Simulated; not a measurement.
# CdO (P6_3mc)

Level of theory: DFT PBE, scalar-relativistic, plane waves, PAW.

Plane waves to 420 eV, a k mesh through Γ of 15×15×8 on the computed 4-atom cell and Gaussian smearing (0.10 eV); no spin polarisation.

The structure is relaxed at this level of theory with its symmetry kept. This wurtzite form isn't the usual stable structure of the compound.

It takes space group P6_3mc (No. 186, hexagonal). Conventional cell: a = 3.670 Å, b = 3.670 Å, c = 5.795 Å, α = 90.00°, β = 90.00°, γ = 120.00°. Cd (site symmetry 3m) is surrounded by 4 O at 2.22 to 2.24 Å. Around O (site symmetry 3m) lie 4 Cd at 2.22 to 2.24 Å.

| Property | Result |
| --- | --- |
| Volume per atom | 16.90 Å³ |
| Formation energy from the elements' standard states (uncorrected) | -1.007 eV/atom |
| Kohn–Sham band gap | zero, with almost no states at the Fermi level |
| Density of states at the Fermi level | 0.00 states/eV per cell (so small that it hangs on the mesh: a semimetal, or crossings between mesh points) |
| Löwdin character within 0.5 eV of the Fermi level | O 2p 85 %, Cd 4d 12 % |
| Bulk modulus | 90 GPa |
| Its pressure derivative | 4.3 |
| Bader charges (e) | Cd (2 in the cell) 1.13, O (2 in the cell) -1.13 |

3 further runs of this set didn't finish or converge.

Time and hardware: 8 of the runs behind this (inputs of 2 to 4 atoms) took 11 s to 4.7 min of wall time each (median 2.2 min), on 1 to 4 threads of Arm Neoverse N1 or Intel Xeon Platinum 8259CL (Skylake/Cascade Lake), where recorded. Some hosts were shared with other jobs. The program was a development build.
